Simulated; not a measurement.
# TiRu: what symmetry allows forces and stress to be

```
Ti Ru
1.0
     3.06700    0.00000    0.00000
     0.00000    3.06700    0.00000
     0.00000    0.00000    3.06700
Ti Ru
1 1
Direct
  0.50000 0.50000 0.50000
  0.00000 0.00000 0.02934
```

Level of theory: DFT PBEsol, scalar-relativistic, plane waves, PAW.

Settings: cutoff 420 eV, Γ-centred mesh 12×12×12 on the computed 2-atom cell, Gaussian smearing of 0.10 eV; no spin polarisation.

This distorted cell has space group P4mm, with 8 operations.

**Question.** Without a calculation: in which directions can each atom feel a force?

**Answer.** A force must be left unchanged by every operation that keeps its atom in place, so it lies in the space that those operations leave fixed. Atoms that the group maps onto each other feel forces of one size.
```csv
atom,site symmetry,operations at the site,equivalent to atom,allowed force (Cartesian)
Ti1,4mm,8,1,"along (0.00, 0.00, 1.00)"
Ru2,4mm,8,2,"along (0.00, 0.00, 1.00)"
```

That leaves 2 independent force components of 6, tied by 1 condition that the forces sum to zero, so 1 remains. A relaxation in this cell that keeps the symmetry moves the atoms in these directions alone.

**Question.** And the stress tensor?

**Answer.** It must be invariant under the point group, which leaves 2 independent components: yz, xz, xy vanish; xx = yy.

**Question.** Do the computed values obey this?

**Answer.** Yes. Forces (eV/Å):
```
Ti1  0.000  0.000  0.513
Ru2  0.000  0.000 -0.513
```

Stress (GPa, compression positive, xx yy zz yz xz xy): -4.00 -4.00 -4.14 0.00 0.00 0.00. The program imposes the same operations on density, forces and stress, so this confirms the analysis and is no independent test of the calculation.

Time and hardware: the PBEsol single point behind this (2 atoms in its input) needed 12 s of wall time on one thread (processor not recorded). The program was a development build.
